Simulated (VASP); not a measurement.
The system is ZnCdSe2.

```xyz
4
Lattice="4.1505 0.0000 0.0000 0.0000 4.1505 0.0000 0.0000 0.0000 5.9620" Properties=species:S:1:pos:R:3 pbc="T T T"
Cd    0.0000    0.0000    0.0000
Se    2.0752    0.0000    1.6331
Se    0.0000    2.0752    4.3289
Zn    2.0752    2.0752    2.9810
```

The cell comes from a database or a generator and needn't be the stable form of this composition.

Base run:

- Program: VASP 6.6.1
- Functional: HSE(alpha, omega)
- Potentials or basis: VASP PAW PBE potentials, release 64 (Cd, Se, Zn)
- Cutoff: 520 eV
- k mesh: 4 × 4 × 3
- Occupations: fermi-dirac, width 0.05 eV
- Spin: no spin polarisation

Its results: band gap on the k mesh 1.18 eV, direct; pressure 1.5 GPa; largest force 0.037 eV/Å.

Problem. After a change of settings the same cell gave: band gap on the k mesh 2.50 eV, direct; pressure 0.1 GPa; largest force 0.111 eV/Å. Which change was it?
A. share of exact exchange from 0.1 to 0.4
B. share of exact exchange from 0.1 to 0.5
C. share of exact exchange from 0.1 to 0.25
D. share of exact exchange from 0.1 to 0.2

Solution. A.

Caveats: the PAW data sets were made with another functional, which shifts forces and pressure a little.

Time and hardware: 8 timed runs behind this (HSE(alpha single point; inputs of 4 atoms) took 7.7 to 12 min of wall time each (median 11 min), on one MPI rank of Intel Xeon 6975P-C (Granite Rapids). Launch command: `mpirun -np 1 vasp_std > vasp.out`. The hosts were shared with other jobs, which can slow a run.
